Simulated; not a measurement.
SnAs:

```
Sn As
1.0
     0.00000    2.84050    2.84050
     2.84050    0.00000    2.84050
     2.84050    2.84050    0.00000
Sn As
1 1
Cartesian
  0.0000 0.0000 0.0000
  2.8405 2.8405 2.8405
```

A run of the program on this cell left the log below. Logs are shortened: lines on timing, memory, paths and dates and some standing lists are left out, and cuts for length are marked.

```text
Warning: RAYON_NUM_THREADS=2 ignored (pool sized by the plan → 2); use --threads N
Engine: dft, aarch64-unknown-linux-gnu
Pseudopotentials: kind: paw
Pseudopotential: Sn, paw, valence charge 14, recommended cutoff 420 eV (normal), Sn.paw
Pseudopotential: As, paw, valence charge 15, recommended cutoff 420 eV (normal), As.paw
Functional definition: PBE
  parameter kappa = 0.804
  parameter beta = 0.06672455060314922
  exchange = pbe_x(kappa = kappa, mu = beta*pi^2/3)
  correlation = pbe_c(beta = beta)
Crystal: 2 atoms, lattice volume = 45.837 Å³
Basis set: ecut = 420 eV, 893 PW (Γ), exchange–correlation on 54×54×54 points (8 copies of the dense FFT grid, shifted against one another)
Bands: 19, of which v1, the nominal top of the filled ones, is band 15 counted from 1 (14 counted from 0)
Symmetry: 48 space group operations
k-points: 16 of 216
Non-local potential: Sn, projectors of the file, l = 0: 2, l = 1: 2, l = 2: 2, l = 3: 2
Non-local potential: As, projectors of the file, l = 0: 2, l = 1: 2, l = 2: 3, l = 3: 1
PAW form: soft (Blöchl's): semilocal exchange-correlation on the pseudo side does not see the compensation charge
PAW one-centre angular grid: Sn, 590 points (default); XC on 64 Gauss nodes
PAW one-centre angular grid: As, 590 points (default); XC on 64 Gauss nodes
Initial density: superposition of atomic densities (neutral atoms: chi_scale 0, normalization atom), corrected by the library's trained network
Initial wavefunctions: pseudopotential atomic-orbital guess
Functional: x = pbe(κ = 0.804, μ = 0.2195149727645171), c = pbe(β = 0.06672455060314922)
SCF iter   1: F=—  HF=-10880.387338 eV  |F-HF|=—  |Δ(HF+E_count)|=         —  Δρ=1.51e-3  dr2=1.55e-3  ethr=1.77e-3  ⟨swp⟩=6.0  Hψ=1470  notcnv=0
preconditioner: auto → none  [insulator: Δε(μ)=0.203 eV  Ē_g=18.526 eV  σ=0.050 eV  W_gap=0.76  n_scr=14 (ndim 8)  ℏωp=23.9 eV  f_vac=0.000  D(μ)=0.76/eV (n_scr^D=0)  ε∞_Penn≈2.7]
[... 22 lines left out ...]
Entropy (-TS):   -0.006619 eV (-3.309 meV/atom)
Fermi energy:    11.170178 eV
--- Per-component energies (eV) ---
  E_band       = -288.314789
  E_kinetic    = 290.808388
  E_local      = -2439.206139  (includes V_loc(G=0)·N_el)
  E_nonlocal   = -702.743915
  E_hartree    = 1431.305229
  E_xc         = -462.449833
  E_vxc        = -176.252274  (∫ρ·V_xc dr)
  E_paw        = -5971.766467  (= ΣΔE_a)
  E_vpaw       = -123.531151  (= ΣTr[D̂ρ^β])
  E_aug_tail   = 0.000008  (compensation charges beyond the density's cutoff)
  E_ewald      = -3026.326858
  E_smearing   = -0.006619  (= −TS)
  E_closure    = -0.000000  (closes the sum)
  Σ components = -10880.386206   (vs F -10880.386206, Δ=0.00e0)
--- Band table (eV; the first three rows and the last of 16) ---
  k-point 0: bands = ["-24.1056", "-24.1056", "-24.0989", "-24.0989", "-24.0989", "-10.1215", "-10.1215", "-10.1126", "-10.1126", "-10.1126", "-1.9082", "8.9607", "10.3203", "10.3203", "10.3203", "17.0554", "17.0554", "17.0554", "17.4903"]
  k-point 1: bands = ["-24.1054", "-24.1054", "-24.0987", "-24.0986", "-24.0986", "-10.1255", "-10.1255", "-10.1117", "-10.1071", "-10.1071", "-1.5705", "6.8623", "10.3635", "10.3635", "11.7302", "15.4763", "15.4763", "15.6579", "17.6017"]
  k-point 2: bands = ["-24.1052", "-24.1052", "-24.0985", "-24.0981", "-24.0981", "-10.1348", "-10.1348", "-10.1103", "-10.0947", "-10.0947", "-0.6272", "4.3044", "10.5710", "10.5710", "12.3386", "13.6533", "13.6533", "14.4253", "19.0757"]
  k-point 15: bands = ["-24.1058", "-24.1048", "-24.0988", "-24.0977", "-24.0971", "-10.1659", "-10.1170", "-10.1149", "-10.0902", "-10.0773", "0.9695", "4.6297", "5.9557", "7.1660", "10.7801", "15.5173", "15.8531", "19.1298", "19.7631"]
--- Phonons (Γ-DFPT): 2 representative perturbations + reference (Σ response iterations 6) ---
  ASR residual: 2.065e-4 → 0.000e0 eV/Å²; symmetrization residual: 1.124e-5 eV/Å²
  ASR residual per site (eV/Å²): 2.07e-4 4.65e-6
  Γ frequencies (cm⁻¹): 0.00 0.00 0.00 110.96 110.96 110.96
--- Phonons (arbitrary-q DFPT): 3 irreducible q on the 2×2×2 mesh ---
  q = [0.0000, 0.0000, 0.0000] (star 1, of the zone-centre solve; hermiticity 1.08e-5, symmetrization 2.16e-11): 0.00 0.00 0.00 110.96 110.96 110.96
  q = [0.0000, 0.0000, -0.5000] (star 4, 2 solved perturbations on 68 of 216 k-point pairs; hermiticity 2.09e-13, symmetrization 8.53e-12): 109.61 109.61 136.54 136.54 142.12 162.80
  q = [0.0000, -0.5000, -0.5000] (star 3, 4 solved perturbations in 152 linear systems a pass and spin channel, the states on 46 of 216 k-point pairs; hermiticity 2.56e-6, symmetrization 2.50e-12): 40.08 40.08 58.48 112.45 112.45 150.98
  sum rule: each row above includes the acoustic sum rule's correction from the zone centre's row sums; it moved no ω² by more than (0.69 cm⁻¹)²
  mesh force constants: q→R imaginary residual 2.97e-17; ASR residual 2.065e-4 → 0.000e0 eV/Å²; symmetrization residual 6.217e-15 eV/Å²
  interpolated dispersion: 82 rows × 6 modes
  density of states and harmonic sums: on the 20×20×20 q-mesh, interpolated from the force constants of a 2×2×2 supercell (no non-analytic term)
  largest difference from the sums on the solved wave vectors: F 4.43e-2 eV, S 7.65e-5 and C_V 3.23e-5 eV/K
  zero-point energy: 0.041443 eV/cell   skipped modes (ω ≤ 0): 3   left out of the sums: 6.25e-5 of the cell's modes: C_V's classical limit lies that fraction below 3 k_B per atom; for a crystal, a wire or a layer, F and S can be off by more, and a phonons.interpolated_qmesh denser along its periods is the remedy for the sampling
```

Problem. Write the input and the command behind it.

Solution. Phonons with PBE, no spin polarisation. The files as run (others can give the same):

input.yaml
```yaml
crystal:
  lattice:
    - [0.0, 2.8405, 2.8405]
    - [2.8405, 0.0, 2.8405]
    - [2.8405, 2.8405, 0.0]
  atoms:
    - { symbol: Sn, position: [0.0, 0.0, 0.0] }
    - { symbol: As, position: [0.5, 0.5, 0.5] }
hamiltonian:
  xc: pbe
  pseudopotentials: { kind: paw }
kpoints:
  mp_grid: { grid: [6, 6, 6] }
scf:
  occupations: { method: fermi_dirac, width: 0.05 }
phonons:
  method: dfpt
  qmesh: [2, 2, 2]
  temperatures: { t_max: 1000, t_step: 100 }
  qpath:
    path:
      - [[0.0, 0.0, 0.0], [0.5, 0.0, 0.5], [0.5, 0.25, 0.75], [0.375, 0.375, 0.75], [0.0, 0.0, 0.0], [0.5, 0.5, 0.5], [0.625, 0.25, 0.625], [0.5, 0.25, 0.75], [0.5, 0.5, 0.5], [0.375, 0.375, 0.75]]
      - [[0.625, 0.25, 0.625], [0.5, 0.0, 0.5]]
    npoints: 8
```

Potentials or basis: built-in PAW.
Launch:
```bash
$ dft run input.yaml --threads 2 --pin off --max-ram 5632MiB --backend cpu --events-out ev --progress --plain --runs-dir out
```

Caveat: the q mesh is small, so phonon branches between its points and thermal values are rough.

The PBE phonon run behind this took 21 s of wall time on 2 threads of Arm Neoverse V1, with a peak memory of 0.49 GiB. The host was shared with other jobs. The program was a development build.
